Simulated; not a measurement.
HgSe:

```
Hg Se
1.0
     0.00000    2.90461    2.90461
     2.90461    0.00000    2.90461
     2.90461    2.90461    0.00000
Hg Se
1 1
Direct
  0.00000 0.00000 0.00000
  0.50000 0.50000 0.50000
```

Measurements of this composition are mostly on another form, of space group No. 216.

| Property | Result |
| --- | --- |
| Program | unnamed code |
| Task | relaxation of cell and atoms |
| Functional | RPBE |
| Dispersion | D3(BJ) |
| Potentials or basis | built-in PAW |
| Cutoff | 420 eV (not typed: the program's choice for these potentials) |
| k mesh | 8 × 8 × 8 |
| Occupations | fermi-dirac, width 0.05 eV |
| Spin | no spin polarisation |

At the start: volume 24.51 Å³/atom.

Question: Where does the relaxation end?

Answer: It ends after 6 steps and the volume is 19.88 Å³/atom (-18.9 %); space group Fm-3m (No. 225, to 0.05 Å).

The path:
```csv
step,energy change (eV),largest force (eV/Å),volume (Å³)
1,0.0000,0.0000,49.01
2,-0.4365,0.0000,42.19
3,-0.4651,0.0000,38.40
4,-0.4816,0.0000,39.93
5,-0.4819,0.0000,39.76
6,-0.4798,0.0000,39.76
```

Final structure:
```xyz
2
Lattice="0.0000 2.7090 2.7090 2.7090 0.0000 2.7090 2.7090 2.7090 0.0000" Properties=species:S:1:pos:R:3 pbc="T T T"
Hg    0.0000    0.0000    0.0000
Se    2.7090    2.7090    2.7090
```

Caveat: the volume moved by over 15 %; the plane-wave basis is chosen anew once the cell has moved, so the energies of steps on either side of that aren't comparable; pairwise dispersion overbinds metals, which lowers pressure and volume; the PAW data sets come from PBE, with cores solved anew for the run's functional, which leaves a small shift of forces and pressure.

Timing: the RPBE+D3(BJ) cell relaxation behind this (2 atoms in its input) needed 7.3 s (wall time) on 2 threads of Arm Neoverse V1, with a peak memory of 0.35 GiB. Launch command: `dft run input.yaml --threads 2 --pin off --max-ram 5632MiB --backend cpu --events-out ev --progress --plain --runs-dir out`. The host was shared, and the program was a development build.
